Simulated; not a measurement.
# Electric field gradients in CaSi2

Method: DFT PBEsol, scalar-relativistic, plane waves, PAW. Settings: 420 eV plane-wave cutoff, Γ-centred 12×12×12 mesh, Fermi-Dirac smearing of 0.15 eV. No spin polarisation.

Relaxed structure:
```xyz
3
Lattice="1.9048 1.0997 5.2198 -1.9048 1.0997 5.2198 0.0000 -2.1995 5.2198" Properties=species:S:1:pos:R:3 pbc="T T T"
Ca    0.0000    0.0000    0.0000
Si    0.0000    0.0000   12.5653
Si    0.0000    0.0000    3.0942
```

In a metal these results depend on the k mesh and the smearing.

Task: Give V_zz (10²¹ V/m²) and the asymmetry η at each distinct site.

Result:
| atom | V_zz | η |
| --- | --- | --- |
| Ca (atom 1) | -1.25 | 0.00 |
| Si (atom 2) | -2.36 | 0.00 |

Whether CaSi2 exists in this form wasn't checked.

Cost: 1 run of about 0.06 core-minutes, on Intel Xeon 6975P-C (Granite Rapids) (shared hosts).